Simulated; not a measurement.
# ErZn (Pm-3m): reference runs

How does ErZn come out in PBE? The cell is run as given and disturbed.

Program: an electronic-structure code. These are calculated values, not measurements. Logs are shortened: lines on timing, memory, paths and dates and some standing lists are left out, and cuts for length are marked.

## 1. The structure

The structure is cubic, space group Pm-3m (No. 221). The conventional cell has a = 3.508 Å, b = 3.508 Å, c = 3.508 Å, α = 90.00°, β = 90.00°, γ = 90.00°. Er (site symmetry m-3m) has 8 Zn at 3.04 Å as nearest neighbours. Around Zn (site symmetry m-3m) lie 8 Er at 3.04 Å.

The cell comes from a database or a generator and needn't be the stable form of this composition.

## 2. Single point, PBE, collinear spin, ferromagnetic start

Input file input.yaml:

```yaml
crystal:
  lattice:
    - [3.50789832, 0.0, 0.0]
    - [0.0, 3.50789832, 0.0]
    - [0.0, 0.0, 3.50789832]
  atoms:
    - { symbol: Er, position: [0.0, 0.0, 0.0], spin: 3.0 }
    - { symbol: Zn, position: [0.5, 0.5, 0.5] }
hamiltonian:
  xc: pbe
  pseudopotentials: { kind: paw }
magnetization:
  spin_polarized: true
kpoints:
  mp_grid: { grid: [8, 8, 8] }
scf:
  occupations: { method: fermi_dirac, width: 0.05 }
output:
  forces: true
  stress: true
  eigenvalues: true
  write_density: true
  write_potential: true
  elf: true
  volumetric_format: npy
```

Potentials or basis: built-in PAW.

Started as:

```console
dft run input.yaml --threads 2 --pin off --max-ram 5120MiB --backend cpu --events-out ev --progress --plain --runs-dir out
```

Standard output:

```text
Warning: where this run starts from atoms, the 4f shell of Er (site 0, from 0) starts with a moment of 2.52 μB, by Hund's first rule and in the place of the 3.00 μB that the deck gives it, the electrons of either spin spread evenly over its orbitals. The first iterations hold it so, then one of them chooses the order of the orbitals in the run's own bands; that SCF has its whole band count from the start. To start from spheres of the given moment, with no order chosen, type scf.initial_density.shell_occupations: []
Warning: RAYON_NUM_THREADS=2 ignored (pool sized by the plan → 2); use --threads N
Engine: dft, aarch64-unknown-linux-gnu
Pseudopotentials: kind: paw
Pseudopotential: Er, paw, valence charge 22, recommended cutoff 420 eV (normal), Er.paw
Pseudopotential: Zn, paw, valence charge 12, recommended cutoff 420 eV (normal), Zn.paw
Functional definition: PBE
  parameter kappa = 0.804
  parameter beta = 0.06672455060314922
  exchange = pbe_x(kappa = kappa, mu = beta*pi^2/3)
  correlation = pbe_c(beta = beta)
Crystal: 2 atoms, lattice volume = 43.166 Å³
Basis set: ecut = 420 eV, 847 PW (Γ), exchange–correlation on 48×48×48 points (8 copies of the dense FFT grid, shifted against one another)
Bands: 23, of which v1, the nominal top of the filled ones, is band 17 counted from 1 (16 counted from 0)
Symmetry: 48 space group operations
Space group: Pm-3m (ITA 221), of the structure as read, at distance tolerance 3.5e-5 Å
Magnetic group: BNS 221.92 (UNI 1594), of the structure as read, at distance tolerance 3.5e-5 Å
k-points: 35 of 512
Non-local potential: Er, projectors of the file, l = 0: 3, l = 1: 2, l = 2: 2, l = 3: 3
Non-local potential: Zn, projectors of the file, l = 0: 2, l = 1: 2, l = 2: 3, l = 3: 1
PAW form: soft (Blöchl's): semilocal exchange-correlation on the pseudo side does not see the compensation charge
PAW one-centre angular grid: Er, 590 points (default); XC on 64 Gauss nodes
PAW one-centre angular grid: Zn, 590 points (default); XC on 64 Gauss nodes
Initial density: superposition of atomic densities (chi_scale 0.1, normalization cell, long waves kept (reshape's long-wave potential 0.00 eV rms))
Initial wavefunctions: pseudopotential atomic-orbital guess
Functional: x = pbe(κ = 0.804, μ = 0.2195149727645171), c = pbe(β = 0.06672455060314922)
SCF iter   1: F=—  HF=-15407.764953 eV  |F-HF|=—  |Δ(HF+E_count)|=         —  Δρ=4.96e-2 (↑4.96e-2 ↓4.94e-2)  dr2=3.62e0  dr2_m=5.20e-3  M=2.455 μB ∫|m|=2.462 μB  β_m=0.30  ethr=3.10e-3  ⟨swp⟩=5.1  Hψ=7174  notcnv=0
preconditioner: auto → Kerker (q_TF=auto, 2.622 Å⁻¹)  [metal: Δε(μ)=0.005 eV  Ē_g=9.499 eV  σ=0.050 eV  W_gap=0.03  n_scr=18 (ndim 8)  ℏωp=32.0 eV  f_vac=0.000  D(μ)=17.25/eV (n_scr^D=460)]
spin=Collinear: Kerker preconditioning applied to the charge; magnetization (m = ρ↑ − ρ↓) channel mixes plain (no charge-response kernel on spin).
SCF iter   2: F=—  HF=-15406.790980 eV  |F-HF|=—  |Δ(HF+E_count)|=   9.74e-1  Δρ=1.42e-2 (↑1.42e-2 ↓1.39e-2)  dr2=4.91e-1  dr2_m=2.20e-3  M=2.439 μB ∫|m|=2.452 μB  β_m=0.33  ethr=3.10e-3  ⟨swp⟩=2.9  Hψ=3636  notcnv=0  defer=20
SCF iter   3: F=—  HF=-15406.612553 eV  |F-HF|=—  |Δ(HF+E_count)|=   1.78e-1  Δρ=1.01e-2 (↑9.90e-3 ↓1.01e-2)  dr2=2.64e-1  dr2_m=1.25e-3  M=2.431 μB ∫|m|=2.443 μB  β_m=0.51  ethr=1.44e-3  ⟨swp⟩=1.7  Hψ=2254  notcnv=0  defer=10
SCF iter   4: F=—  HF=-15406.436227 eV  |F-HF|=—  |Δ(HF+E_count)|=   1.76e-1  Δρ=3.57e-3 (↑3.57e-3 ↓3.48e-3)  dr2=1.02e-2  dr2_m=1.42e-5  M=2.419 μB ∫|m|=2.433 μB  β_m=0.75  ethr=7.75e-4  ⟨swp⟩=2.8  Hψ=3082  notcnv=0  defer=10
SCF iter   5: F=—  HF=-15406.461643 eV  |F-HF|=—  |Δ(HF+E_count)|=   2.54e-2  Δρ=3.31e-3 (↑3.00e-3 ↓3.31e-3)  dr2=9.85e-3  dr2_m=3.13e-5  M=2.415 μB ∫|m|=2.429 μB  β_m=0.75  ethr=2.99e-5  ⟨swp⟩=2.4  Hψ=3920  notcnv=0  defer=2
SCF iter   6: F=—  HF=-15406.451509 eV  |F-HF|=—  |Δ(HF+E_count)|=         —  Δρ=1.82e-2 (↑1.26e-3 ↓1.82e-2)  dr2=2.25e-2  dr2_m=3.41e-2  M=2.423 μB ∫|m|=2.494 μB  β_m=0.75  ethr=2.90e-5  ⟨swp⟩=2.1  Hψ=3235  notcnv=0  defer=2
Mixer restart at iter 6: flushing history
SCF iter   7: F=—  HF=-15406.882832 eV  |F-HF|=—  |Δ(HF+E_count)|=         —  Δρ=1.90e-2 (↑2.24e-3 ↓1.90e-2)  dr2=1.21e-1  dr2_m=4.08e-2  M=2.538 μB ∫|m|=2.617 μB  β_m=0.75  ethr=2.90e-5  ⟨swp⟩=2.7  Hψ=4098  notcnv=0  defer=1
Mixer restart at iter 7: flushing history
SCF iter   8: F=—  HF=-15406.964819 eV  |F-HF|=—  |Δ(HF+E_count)|=         —  Δρ=6.09e-3 (↑5.32e-3 ↓6.09e-3)  dr2=3.06e-2  dr2_m=1.22e-4  M=2.502 μB ∫|m|=2.570 μB  β_m=0.75  ethr=2.90e-5  ⟨swp⟩=3.9  Hψ=4758  notcnv=0  defer=1
[... 21 lines left out ...]
Mixer restart at iter 6: flushing history
iteration 6: the lowest order of the open f orbitals that was found in this iteration's bands is taken; the next order that was found lies 301 meV over it there
SCF iter   7: F=—  HF=-15406.918987 eV  |F-HF|=—  |Δ(HF+E_count)|=         —  Δρ=2.00e-2 (↑2.34e-3 ↓2.00e-2)  dr2=1.38e-1  dr2_m=4.49e-2  M=2.566 μB ∫|m|=2.616 μB  β_m=0.75  ethr=2.90e-5  ⟨swp⟩=2.8  Hψ=5317  notcnv=0  defer=2
Mixer restart at iter 7: flushing history
SCF iter   8: F=—  HF=-15407.013076 eV  |F-HF|=—  |Δ(HF+E_count)|=         —  Δρ=6.39e-3 (↑5.60e-3 ↓6.39e-3)  dr2=3.36e-2  dr2_m=1.12e-4  M=2.528 μB ∫|m|=2.568 μB  β_m=0.75  ethr=2.90e-5  ⟨swp⟩=4.7  Hψ=6246  notcnv=0  defer=2
Mixer restart at iter 8: flushing history
SCF iter   9: F=—  HF=-15407.089462 eV  |F-HF|=—  |Δ(HF+E_count)|=   7.64e-2  Δρ=1.26e-2 (↑9.10e-3 ↓1.26e-2)  dr2=1.59e-1  dr2_m=1.46e-3  M=2.555 μB ∫|m|=2.608 μB  β_m=0.51  ethr=2.90e-5  ⟨swp⟩=5.8  Hψ=7920  notcnv=0  recentre
SCF iter  10: F=—  HF=-15406.964578 eV  |F-HF|=—  |Δ(HF+E_count)|=   1.25e-1  Δρ=9.39e-4 (↑8.31e-4 ↓9.39e-4)  dr2=9.92e-4  dr2_m=1.46e-5  M=2.537 μB ∫|m|=2.581 μB  β_m=0.76  ethr=2.90e-5  ⟨swp⟩=5.1  Hψ=6872  notcnv=0
SCF iter  11: F=—  HF=-15406.965316 eV  |F-HF|=—  |Δ(HF+E_count)|=   7.39e-4  Δρ=9.14e-4 (↑4.78e-4 ↓9.14e-4)  dr2=3.55e-4  dr2_m=5.41e-5  M=2.533 μB ∫|m|=2.577 μB  β_m=0.88  ethr=2.92e-6  ⟨swp⟩=2.5  Hψ=4382  notcnv=0
SCF iter  12: F=—  HF=-15406.965829 eV  |F-HF|=—  |Δ(HF+E_count)|=   5.13e-4  Δρ=1.07e-3 (↑6.56e-4 ↓1.07e-3)  dr2=7.06e-4  dr2_m=5.96e-5  M=2.530 μB ∫|m|=2.573 μB  β_m=0.81  ethr=1.04e-6  ⟨swp⟩=3.0  Hψ=3607  notcnv=0
SCF iter  13: F=—  HF=-15406.966025 eV  |F-HF|=—  |Δ(HF+E_count)|=   1.96e-4  Δρ=4.37e-4 (↑9.86e-5 ↓4.37e-4)  dr2=1.23e-4  dr2_m=1.37e-5  M=2.525 μB ∫|m|=2.567 μB  β_m=0.91  ethr=1.04e-6  ⟨swp⟩=2.2  Hψ=3647  notcnv=0
SCF iter  14: F=—  HF=-15406.966116 eV  |F-HF|=—  |Δ(HF+E_count)|=   9.07e-5  Δρ=7.82e-5 (↑5.08e-5 ↓7.82e-5)  dr2=4.26e-6  dr2_m=1.02e-6  M=2.524 μB ∫|m|=2.565 μB  β_m=0.95  ethr=3.61e-7  ⟨swp⟩=2.2  Hψ=3747  notcnv=0
SCF iter  15: F=—  HF=-15406.966123 eV  |F-HF|=—  |Δ(HF+E_count)|=   7.04e-6  Δρ=1.62e-5 (↑7.46e-6 ↓1.62e-5)  dr2=6.33e-8  dr2_m=2.00e-8  M=2.523 μB ∫|m|=2.564 μB  β_m=0.98  ethr=1.25e-8  ⟨swp⟩=3.1  Hψ=4527  notcnv=0
SCF iter  16: F=—  HF=-15406.966123 eV  |F-HF|=—  |Δ(HF+E_count)|=   2.57e-7  Δρ=1.72e-5 (↑4.16e-6 ↓1.72e-5)  dr2=4.99e-8  dr2_m=4.03e-8  M=2.523 μB ∫|m|=2.564 μB  β_m=0.99  ethr=1.86e-10  ⟨swp⟩=3.2  Hψ=5168  notcnv=0
SCF iter  17: F=—  HF=-15406.966123 eV  |F-HF|=—  |Δ(HF+E_count)|=   5.43e-7  Δρ=5.81e-6 (↑2.38e-6 ↓5.81e-6)  dr2=2.18e-8  dr2_m=1.73e-9  M=2.523 μB ∫|m|=2.564 μB  β_m=0.99  ethr=1.47e-10  ⟨swp⟩=3.0  Hψ=4324  notcnv=0
SCF iter  18: F=—  HF=-15406.966124 eV  |F-HF|=—  |Δ(HF+E_count)|=   4.56e-8  Δρ=5.36e-6 (↑1.66e-6 ↓5.36e-6)  dr2=1.80e-8  dr2_m=1.51e-9  M=2.523 μB ∫|m|=2.564 μB  β_m=0.88  ethr=6.41e-11  ⟨swp⟩=2.0  Hψ=3618  notcnv=0
SCF iter  19: F=—  HF=-15406.966124 eV  |F-HF|=—  |Δ(HF+E_count)|=   2.02e-9  Δρ=1.56e-6 (↑4.85e-7 ↓1.56e-6)  dr2=1.23e-9  dr2_m=1.60e-10  M=2.524 μB ∫|m|=2.564 μB  β_m=0.83  ethr=5.30e-11  ⟨swp⟩=2.8  Hψ=3997  notcnv=0
SCF iter  20: F=-15406.966124 eV  HF=-15406.966124 eV  |F-HF|=1.40e-9  |Δ(HF+E_count)|=   1.42e-9  Δρ=1.67e-6 (↑1.71e-7 ↓1.67e-6)  dr2=1.15e-9  dr2_m=2.68e-10  M=2.523 μB ∫|m|=2.564 μB  ethr=3.62e-12  ⟨swp⟩=6.8  Hψ=14381  notcnv=0
SCF 2 converged in 20 iterations: F = -15406.966124 eV  dr2 = 1.15e-9
SCF converged after 20 iterations
Magnetization: 2.5235 μB (18.2617 up, 15.7383 down)
Absolute magnetization: 2.5602 μB (∫|ρ↑−ρ↓|, with the PAW one-centre terms)
Spin contamination: 0.0803 ħ² per cell (⟨S²⟩ above its minimum at these occupations)
Per-site moments (μB) at R_I (Å): [(2.535391408061924, 1.253145736842761), (-0.0112943560627424, 1.253145736842761)]
Free energy (F): -15406.966124 eV
Harris-Foulkes:  -15406.966124 eV  (|F-HF|=1.40e-9)
Internal energy: -15406.927751 eV  (E = F + TS)
E sigma→0 (E₀):  -15406.946937 eV
Entropy (-TS):   -0.038372 eV (-19.186 meV/atom)
Fermi energy:    12.897248 eV
--- Per-component energies (eV) ---
  E_band       = 97.302829
  E_kinetic    = 511.088891
  E_local      = -5881.127073  (includes V_loc(G=0)·N_el)
  E_nonlocal   = 1278.264730
  E_hartree    = 2496.197261
  E_xc         = -334.612888
  E_vxc        = -282.762908  (∫ρ·V_xc dr)
  E_paw        = -8950.560029  (= ΣΔE_a)
  E_vpaw       = -520.552090  (= ΣTr[D̂ρ^β])
  E_aug_tail   = -0.000369  (compensation charges beyond the density's cutoff)
  E_ewald      = -4526.178274
  E_smearing   = -0.038372  (= −TS)
  E_closure    = 0.000000  (closes the sum)
  Σ components = -15406.966124   (vs F -15406.966124, Δ=0.00e0)
--- Forces (eV/Å), atoms counted from 1 ---
  atom   1  Er    -0.00000000     0.00000000     0.00000000
  atom   2  Zn     0.00000000    -0.00000000     0.00000000
  max |Σ_I F_I| component: 4.06e-29 eV/Å
--- Stress (GPa, compression-positive) ---
        3.545069      -0.000000       0.000000
       -0.000000       3.545069       0.000000
        0.000000       0.000000       3.545069
  P = ⅓ Tr σ = 3.5451 GPa (35.451 kbar)
--- Band table (eV; the first three rows and the last of 90) ---
  k-point 0 ↑: bands = ["-36.6413", "-10.5647", "-10.5647", "-10.5647", "5.4525", "5.7135", "5.7135", "5.9382", "5.9382", "5.9382", "9.8989", "9.8989", "9.8989", "10.7066", "10.7066", "10.7066", "10.7248", "13.3400", "13.3400", "18.0760", "18.0760", "18.0760", "18.4586"]
  k-point 1 ↑: bands = ["-36.6390", "-10.6222", "-10.5599", "-10.5599", "5.6957", "5.7230", "5.7558", "5.9326", "5.9327", "5.9405", "9.8939", "9.9018", "9.9060", "10.6924", "10.7113", "10.7160", "10.7245", "13.2068", "13.4088", "16.9112", "16.9147", "17.4561", "18.4825"]
  k-point 2 ↑: bands = ["-36.6333", "-10.7580", "-10.5482", "-10.5482", "5.7458", "5.8114", "5.9193", "5.9196", "5.9461", "6.4409", "9.8825", "9.9090", "9.9242", "10.6581", "10.7235", "10.7238", "10.7409", "12.3225", "13.5885", "15.8265", "15.8313", "17.4502", "18.5414"]
  k-point 44 ↓: bands = ["-35.4855", "-10.0738", "-10.0738", "-10.0738", "5.8411", "5.8411", "5.8411", "6.0812", "6.0812", "11.1944", "11.1944", "11.1944", "11.2886", "11.9437", "11.9437", "11.9437", "13.0738", "13.0738", "13.0738", "13.2613", "18.8860", "18.8860", "18.8860"]
```

Wall time 20 s (2 threads of Arm Neoverse V1, shared host); peak memory 0.38 GiB.

Results:

| Quantity | Value |
| --- | --- |
| Free energy | -15406.9661 eV |
| Pressure | 3.5 GPa |
| Band gap on the k mesh | none (metal or under the smearing width) |
| Net moment | 2.52 μB per cell |
| Absolute moment | 2.56 μB per cell |
| Site moments | Er +2.54; Zn -0.01 μB |

Caveat: the magnetic or orbital state may not be the lowest; spin-orbit coupling is left out, which moves the levels of the heavy elements; without U or exact exchange the f levels are misplaced, which can close gaps and shift moments and volumes. The state reached can hang on the start; a lower one may exist.

(Part 1 of 2 ends here.)
